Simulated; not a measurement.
CaF2: moving F off its site

CaF2, Pmc2_1, a = 3.473 Å, b = 4.126 Å, c = 5.895 Å. This isn't the usual stable structure of the compound. The program: r2SCAN, PAW, 500 eV, Γ-centred 8×6×4 mesh on 6 atoms, Gaussian smearing 0.05 eV; no spin polarisation.

```
Ca F
1.0
     3.47266    0.00000    0.00000
     0.00000    4.12569    0.00000
     0.00000    0.00000    5.89498
Ca F
2 4
Direct
  0.00000 0.14445 0.70230
  0.00000 0.85555 0.20230
  0.50000 0.08983 0.97976
  0.00000 0.63293 0.85095
  0.00000 0.36707 0.35095
  0.50000 0.91017 0.47976
```

Atom 3 (F) moves by x along the unit vector (-0.729, -0.406, 0.551), with its periodic images; all else is held. y is the free energy of the cell over the start, F the force along the path summed over the moved atoms.

| x (Å) | y (meV) | F (eV/Å) |
| --- | --- | --- |
| -0.300 | 221.0 | 1.64 |
| -0.200 | 92.3 | 0.97 |
| -0.100 | ? | ? |
| 0.000 | 0.0 | 0.00 |
| 0.200 | 100.6 | -1.10 |
| 0.300 | 251.4 | -1.97 |

Fit y = c2 x² + c3 x³ + c4 x⁴ to the energies of the other rows, give the force constant, and predict energy and force of the missing row.

Least squares on the rows shown. y = 2240.7 x² + 559.39 x³ + 4263.9 x⁴. The force constant is 2 c2 = 4.48 eV/Å² (for all images moving together, not for a lone atom). The force −dy/dx at the missing row is 0.45 eV/Å (computed 0.45). At x = -0.100 the fit asked for gives 22.3 meV. The run gave 22.4 meV, so the fit is 0.1 meV too low, within the rms miss on the fitted rows (0.2 meV).

Cost: 6 runs of about 3.7 core-minutes in all, on Intel Xeon Platinum 8488C (Sapphire Rapids) (shared hosts).